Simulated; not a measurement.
# YbH2: gradients before and after relaxing the atoms

Start: an entry of the Crystallography Open Database (COD), taken as it stands.

```
CELL_PARAMETERS angstrom
5.87500 0.00000 0.00000
0.00000 3.56500 0.00000
0.00000 0.00000 6.78100
ATOMIC_POSITIONS crystal
Yb 0.24300 0.25000 0.11100
Yb 0.25700 0.75000 0.61100
Yb 0.74300 0.25000 0.38900
Yb 0.75700 0.75000 0.88900
H 0.97900 0.25000 0.67500
H 0.52100 0.75000 0.17500
H 0.47900 0.25000 0.82500
H 0.02100 0.75000 0.32500
H 0.35800 0.25000 0.43300
H 0.14200 0.75000 0.93300
H 0.85800 0.25000 0.06700
H 0.64200 0.75000 0.56700
```

Atom numbers follow the list; atoms alike are taken as one site, whose name carries the number of the first.

The numbers come from a DFT calculation (PBE, plane waves and PAW, scalar-relativistic, 420 eV cutoff, Γ-centred 5×8×4 k-points, Fermi–Dirac smearing 0.02 eV).

The largest force at the start is 0.11 eV/Å. Relaxing the ions at fixed cell moves them by 0.051 Å at most (atom 5, H) and 0.034 Å rms.

| site | atom | moved (Å) | first shell before | first shell after | V_zz before (10²¹ V/m²) | η before |
| --- | --- | --- | --- | --- | --- | --- |
| Yb | 1 | 0.007 | 9 H at 2.23–2.64 Å | 9 H at 2.25–2.61 Å | 5.92 | 0.80 |
| H5 | 5 | 0.051 | 5 Yb at 2.38–2.64 Å | 5 Yb at 2.38–2.61 Å | -0.066 | 0.39 |
| H9 | 9 | 0.028 | 4 Yb at 2.23–2.29 Å | 4 Yb at 2.25–2.27 Å | -0.11 | 0.63 |

Problem. What are V_zz and η after the relaxation?

Solution. 

```json
{"site": "Yb", "atom": "1", "V_zz after": "-5.90", "η after": "0.72", "change of V_zz": "–"}
{"site": "H5", "atom": "5", "V_zz after": "-0.043", "η after": "0.59", "change of V_zz": "+0.02"}
{"site": "H9", "atom": "9", "V_zz after": "0.10", "η after": "0.83", "change of V_zz": "–"}
```

The largest change of V_zz along a kept axis is on H5, from -0.066 to -0.043. The whole tensor moves most on Yb, by 1.77 along its most changed direction. On Yb, H9 the largest principal value lies along another axis in the second run, so the two V_zz can't be compared directly.

Without spin–orbit coupling the gradients at and beside Yb can be off by some per cent, at some sites by more. With a gap of 0.3 eV on this mesh, small gradients can still move by 0.1 × 10²¹ V/m² or more as the k-mesh gets denser.

Of two timed runs behind this (inputs of 12 atoms), the shorter needed 41 s of wall time and the longer 2.1 min, on one thread of Arm Neoverse V1. Launch command: `dft run input.yaml --threads 1 --pin off --max-ram 2560MiB --backend cpu --events-out ev --progress --plain --runs-dir out`. The hosts were shared with other jobs. The program was a development build.
